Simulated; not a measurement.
The cell is SiO2 (from a published structure); cell and atoms were relaxed with r2SCAN. The symmetry is P3_221 (No. 154, trigonal); a = 4.920 Å, c = 5.415 Å in the conventional setting, 12.61 Å³ an atom. Si is surrounded by 4 O at 1.61–1.62 Å; O is surrounded by 2 Si at 1.61–1.62 Å.

```cif
data_structure
_symmetry_space_group_name_H-M 'P 1'
_symmetry_Int_Tables_number 1
_cell_length_a 4.9197
_cell_length_b 4.9197
_cell_length_c 5.4154
_cell_angle_alpha 90.000
_cell_angle_beta 90.000
_cell_angle_gamma 120.000
_cell_volume 113.51
loop_
_atom_site_label
_atom_site_type_symbol
_atom_site_fract_x
_atom_site_fract_y
_atom_site_fract_z
_atom_site_occupancy
Si1 Si 0.46890 0.00000 0.66667 1
Si2 Si 0.00000 0.46890 0.33333 1
Si3 Si 0.53110 0.53110 0.00000 1
O1 O 0.41313 0.26915 0.78445 1
O2 O 0.73085 0.14398 0.45112 1
O3 O 0.85602 0.58687 0.11779 1
O4 O 0.26915 0.41313 0.21555 1
O5 O 0.14398 0.73085 0.54888 1
O6 O 0.58687 0.85602 0.88221 1
```

The questions ask for values computed with a PAW code on this geometry. Computed at 0 K without zero-point motion; spin polarisation is off.

Given (6×6×6 mesh): r2SCAN gives an indirect gap of 6.60 eV, from K to Γ; the least direct gap is 6.89 eV at Γ–A (0.10 of the way from Γ).

Q: What does HSE06 give for the gap (6×6×4 mesh)?

A: HSE06 gives an indirect gap of 7.78 eV, from K to Γ; the least direct gap is 8.08 eV at Γ–A (0.10 of the way from Γ). The gap differs by +1.18 eV from r2SCAN's.

Q: What does PBE0 give for the gap (6×6×4 mesh)?

A: The PBE0 gap is indirect, 8.55 eV (K to Γ), below the direct gap of 8.85 eV at Γ–A (0.10 of the way from Γ). The gap differs by +1.95 eV from r2SCAN's.

Q: What does G0W0@PBE with 338 empty bands, a screening cutoff of 120 eV and a 6×6×4 mesh give?

A: 8.82 eV (PBE's gap over the path plus the quasiparticle shift read on the mesh). Over the mesh points the PBE gap of 5.95 eV becomes a quasiparticle gap of 8.82 eV (K to Γ), a change of +2.87 eV. Renormalisation factors Z lie between 0.81 and 0.87. G0W0 values are finite-basis, finite-mesh values.

Q: What are ε∞ and the Born charges with r2SCAN?

A: The electronic dielectric tensor ε∞ is 2.37 along x and y, 2.40 along z. Born charges, averaged over directions: Si +3.38, O -1.69 e.

Q: What do these levels agree on?

A: r2SCAN covers 36 % of the step from PBE to HSE06. Among these functionals the gap stays indirect.

The meshes of the hybrids are coarse, so their gaps aren't converged to the digits shown.

Time and hardware: 5 of the runs behind this (inputs of 9 atoms) needed 11 s to 2.5 min of wall time each (median 26 s), on 2 threads (processor not recorded). Among them: PBE band structure, 11 s; r2SCAN single point, 14 s; PBE relaxation, 26 s; r2SCAN relaxation, 39 s. Launch command: `dft run input.yaml --threads 2 --pin off --max-ram 29491MiB --backend cpu --events-out ev --progress --plain --runs-dir out`. This isn't a like-for-like benchmark. The program was a development build.
